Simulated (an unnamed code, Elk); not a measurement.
Files that Elk wrote for BaTiO3, in atomic units. Method: DFT, PBE, all-electron APW+lo, Dirac cores, scalar-relativistic bands in Elk 11.2.3 with local patches.

```
CELL_PARAMETERS angstrom
2.82767 1.63255 2.31773
-2.82767 1.63255 2.31773
0.00000 -3.26511 2.31773
ATOMIC_POSITIONS crystal
Ba 0.00000 0.00000 0.00000
Ti 0.51400 0.51400 0.51400
O 0.49160 0.49160 0.98150
O 0.49160 0.98150 0.49160
O 0.98150 0.49160 0.49160
```

The cell is COD entry 9014756, as deposited and not checked against the literature; nothing was relaxed.

The runs use a Γ-centred 6×6×6 k mesh, Fermi–Dirac smearing of 0.0816 eV, R·Kmax = 8 on the mean sphere radius, lmax = 10, no spin polarisation; local orbitals for empty d or f shells were added to the species files; the unnamed code's LAPW agrees with Elk's plain run of this crystal within 0.15 eV in the gap (where the two part, Elk's levels and gaps are left out).

EVALCORE.OUT

```
Species :    1 (Ba), atom :    1
 n =  1, l =  0, k =  1 :   -1367.536328    
 n =  2, l =  0, k =  1 :   -215.5222532    
 n =  2, l =  1, k =  1 :   -202.9696842    
 n =  2, l =  1, k =  2 :   -188.9403475    
 n =  3, l =  0, k =  1 :   -44.97729928    
 n =  3, l =  1, k =  1 :   -39.71119378    
 n =  3, l =  1, k =  2 :   -36.99918719    
 n =  3, l =  2, k =  2 :   -27.76521792    
 n =  3, l =  2, k =  3 :   -27.18710434    
 n =  4, l =  0, k =  1 :   -8.295973945    
 n =  4, l =  1, k =  1 :   -6.381939874    
 n =  4, l =  1, k =  2 :   -5.816813683    
Species :    2 (Ti), atom :    1
 n =  1, l =  0, k =  1 :   -178.3504094    
 n =  2, l =  0, k =  1 :   -19.20191724    
 n =  2, l =  1, k =  1 :   -15.93549913    
 n =  2, l =  1, k =  2 :   -15.72349180    
Species :    3 (O), atom :    1
 n =  1, l =  0, k =  1 :   -18.20775544    
Species :    3 (O), atom :    2
 n =  1, l =  0, k =  1 :   -18.20775544    
Species :    3 (O), atom :    3
 n =  1, l =  0, k =  1 :   -18.20775544
```

LINENGY.OUT

```
Species : 1 (Ba), atom : 1
 APW functions :
  l = 0, energy derivative = 0 :   0.1500000000    
  l = 1, energy derivative = 0 :   0.1500000000    
  l = 2, energy derivative = 0 :   0.1500000000    
  l = 3, energy derivative = 0 :   0.1500000000    
  l = 4, energy derivative = 0 :   0.1500000000    
  l = 5, energy derivative = 0 :   0.1500000000    
  l = 6, energy derivative = 0 :   0.1500000000    
  l = 7, energy derivative = 0 :   0.1500000000    
  l = 8, energy derivative = 0 :   0.1500000000    
  l = 9, energy derivative = 0 :   0.1500000000    
  l = 10, energy derivative = 0 :   0.1500000000    
 local-orbital functions :
  l.o. = 1, l = 0, energy derivative = 0 :   0.1500000000    
  l.o. = 1, l = 0, energy derivative = 1 :   0.1500000000    
  l.o. = 2, l = 1, energy derivative = 0 :   0.1500000000    
  l.o. = 2, l = 1, energy derivative = 1 :   0.1500000000    
  l.o. = 3, l = 2, energy derivative = 0 :   0.1500000000    
  l.o. = 3, l = 2, energy derivative = 1 :   0.1500000000    
  l.o. = 4, l = 2, energy derivative = 0 :   0.1500000000    
  l.o. = 4, l = 2, energy derivative = 0 :   -2.633824562    
  l.o. = 5, l = 0, energy derivative = 0 :   0.1500000000    
  l.o. = 5, l = 0, energy derivative = 0 :  -0.3956185750    
  l.o. = 6, l = 1, energy derivative = 0 :   0.1500000000    
  l.o. = 6, l = 1, energy derivative = 0 :   0.3577410908    
  l.o. = 7, l = 3, energy derivative = 0 :   0.5000000000    
  l.o. = 7, l = 3, energy derivative = 1 :   0.5000000000    
  l.o. = 8, l = 3, energy derivative = 0 :   0.5000000000    
  l.o. = 8, l = 3, energy derivative = 1 :   0.5000000000    
  l.o. = 8, l = 3, energy derivative = 2 :   0.5000000000    
Species : 2 (Ti), atom : 1
 APW functions :
  l = 0, energy derivative = 0 :   0.1500000000    
  l = 1, energy derivative = 0 :   0.1500000000    
  l = 2, energy derivative = 0 :   0.1500000000    
  l = 3, energy derivative = 0 :   0.1500000000    
  l = 4, energy derivative = 0 :   0.1500000000    
  l = 5, energy derivative = 0 :   0.1500000000    
  l = 6, energy derivative = 0 :   0.1500000000    
  l = 7, energy derivative = 0 :   0.1500000000    
  l = 8, energy derivative = 0 :   0.1500000000    
  l = 9, energy derivative = 0 :   0.1500000000    
  l = 10, energy derivative = 0 :   0.1500000000    
 local-orbital functions :
  l.o. = 1, l = 0, energy derivative = 0 :   0.1500000000    
  l.o. = 1, l = 0, energy derivative = 1 :   0.1500000000    
  l.o. = 2, l = 1, energy derivative = 0 :   0.1500000000    
  l.o. = 2, l = 1, energy derivative = 1 :   0.1500000000    
  l.o. = 3, l = 2, energy derivative = 0 :   0.1500000000    
  l.o. = 3, l = 2, energy derivative = 1 :   0.1500000000    
  l.o. = 4, l = 0, energy derivative = 0 :   0.1500000000    
  l.o. = 4, l = 0, energy derivative = 0 :   -1.736679194    
  l.o. = 5, l = 1, energy derivative = 0 :   0.1500000000    
  l.o. = 5, l = 1, energy derivative = 0 :  -0.8311153721    
  l.o. = 6, l = 2, energy derivative = 0 :   0.1500000000    
  l.o. = 6, l = 2, energy derivative = 1 :   0.1500000000    
  l.o. = 6, l = 2, energy derivative = 2 :   0.1500000000    
Species : 3 (O), atom : 1
 APW functions :
  l = 0, energy derivative = 0 :   0.1500000000    
  l = 1, energy derivative = 0 :   0.1500000000    
  l = 2, energy derivative = 0 :   0.1500000000    
  l = 3, energy derivative = 0 :   0.1500000000    
  l = 4, energy derivative = 0 :   0.1500000000    
  l = 5, energy derivative = 0 :   0.1500000000    
  l = 6, energy derivative = 0 :   0.1500000000    
  l = 7, energy derivative = 0 :   0.1500000000    
  l = 8, energy derivative = 0 :   0.1500000000    
  l = 9, energy derivative = 0 :   0.1500000000    
  l = 10, energy derivative = 0 :   0.1500000000    
 local-orbital functions :
  l.o. = 1, l = 0, energy derivative = 0 :   0.1500000000    
  l.o. = 1, l = 0, energy derivative = 1 :   0.1500000000    
  l.o. = 2, l = 1, energy derivative = 0 :   0.1500000000    
  l.o. = 2, l = 1, energy derivative = 1 :   0.1500000000    
  l.o. = 3, l = 0, energy derivative = 0 :   0.1500000000    
  l.o. = 3, l = 0, energy derivative = 0 :   0.2082586349    
  l.o. = 4, l = 1, energy derivative = 0 :   0.1500000000    
  l.o. = 4, l = 1, energy derivative = 1 :   0.1500000000    
  l.o. = 4, l = 1, energy derivative = 2 :   0.1500000000    
Species : 3 (O), atom : 2
 APW functions :
  l = 0, energy derivative = 0 :   0.1500000000    
  l = 1, energy derivative = 0 :   0.1500000000    
  l = 2, energy derivative = 0 :   0.1500000000    
  l = 3, energy derivative = 0 :   0.1500000000    
  l = 4, energy derivative = 0 :   0.1500000000    
  l = 5, energy derivative = 0 :   0.1500000000    
  l = 6, energy derivative = 0 :   0.1500000000    
  l = 7, energy derivative = 0 :   0.1500000000    
  l = 8, energy derivative = 0 :   0.1500000000    
  l = 9, energy derivative = 0 :   0.1500000000    
  l = 10, energy derivative = 0 :   0.1500000000    
 local-orbital functions :
  l.o. = 1, l = 0, energy derivative = 0 :   0.1500000000    
  l.o. = 1, l = 0, energy derivative = 1 :   0.1500000000    
  l.o. = 2, l = 1, energy derivative = 0 :   0.1500000000    
  l.o. = 2, l = 1, energy derivative = 1 :   0.1500000000    
  l.o. = 3, l = 0, energy derivative = 0 :   0.1500000000    
  l.o. = 3, l = 0, energy derivative = 0 :   0.2082586349    
  l.o. = 4, l = 1, energy derivative = 0 :   0.1500000000    
  l.o. = 4, l = 1, energy derivative = 1 :   0.1500000000    
  l.o. = 4, l = 1, energy derivative = 2 :   0.1500000000    
Species : 3 (O), atom : 3
 APW functions :
  l = 0, energy derivative = 0 :   0.1500000000    
  l = 1, energy derivative = 0 :   0.1500000000    
  l = 2, energy derivative = 0 :   0.1500000000    
  l = 3, energy derivative = 0 :   0.1500000000    
  l = 4, energy derivative = 0 :   0.1500000000    
  l = 5, energy derivative = 0 :   0.1500000000    
  l = 6, energy derivative = 0 :   0.1500000000    
  l = 7, energy derivative = 0 :   0.1500000000    
  l = 8, energy derivative = 0 :   0.1500000000    
  l = 9, energy derivative = 0 :   0.1500000000    
  l = 10, energy derivative = 0 :   0.1500000000    
 local-orbital functions :
  l.o. = 1, l = 0, energy derivative = 0 :   0.1500000000    
  l.o. = 1, l = 0, energy derivative = 1 :   0.1500000000    
  l.o. = 2, l = 1, energy derivative = 0 :   0.1500000000    
  l.o. = 2, l = 1, energy derivative = 1 :   0.1500000000    
  l.o. = 3, l = 0, energy derivative = 0 :   0.1500000000    
  l.o. = 3, l = 0, energy derivative = 0 :   0.2082586349    
  l.o. = 4, l = 1, energy derivative = 0 :   0.1500000000    
  l.o. = 4, l = 1, energy derivative = 1 :   0.1500000000    
  l.o. = 4, l = 1, energy derivative = 2 :   0.1500000000
```

**Question.** The reference level, the valence-band top, lies at 0.30955 Ha. How far below it, in eV, is the 4p3/2 level of the first atom?

**Answer.** 166.71 eV.

Wall times with 5 atoms in the input: unnamed code, 2.2 min on 2 threads of Arm Neoverse V2 (all that its run computed). The hosts were shared, and the unnamed code was a development build.
